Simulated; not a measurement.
**Structure relaxation of Al₂Se₃**

Level of theory: DFT PBE, scalar-relativistic, plane waves, PAW. Cutoff 420 eV, Γ-centred k mesh, Gaussian smearing, no spin polarisation in the final step.

This is the end of a relaxation of cell and atoms.

```
Al Se
1.0
     5.97450   -3.41937    0.00000
     5.97450    3.41937    0.00000
    -3.82954    0.00000    6.36899
Al Se
4 6
Direct
  0.63757 0.44472 0.12944
  0.44472 0.63757 0.62944
  0.26486 0.13600 0.11638
  0.13600 0.26486 0.61638
  0.58558 0.75798 0.01491
  0.75798 0.58558 0.51491
  0.90905 0.08766 0.98681
  0.08766 0.90905 0.48681
  0.24755 0.42883 0.00246
  0.42883 0.24755 0.50246
```

Energies over the elements count from the elements' standard structures at the same level, with no empirical corrections.

**Question.** What space group does it have?

**Answer.** Cc (No. 9). Conventional cell: a = 11.949 Å, b = 6.839 Å, c = 7.432 Å, β = 121.0°. Al on Wyckoff site a (2 atoms of the primitive cell) has 4 Se at 2.33–2.47 Å; Al on Wyckoff site a (2 atoms of the primitive cell) is coordinated by 4 Se at 2.34–2.48 Å; around Se on Wyckoff site a (2 atoms of the primitive cell) lie 3 Al at 2.46–2.48 Å; around Se on Wyckoff site a (2 atoms of the primitive cell) lie 2 Al at 2.33–2.34 Å.

**Question.** How far does it lie from the elements in energy?

**Answer.** -0.844 eV/atom.

**Question.** Is it a metal?

**Answer.** No, the gap on the 6×6×4 mesh is 1.80 eV.

The final run used a 6×6×4 mesh on its 10-atom cell and 0.02 eV smearing.

Cost: 3 runs of about 11 core-minutes in all, on Arm Neoverse V1 (shared hosts).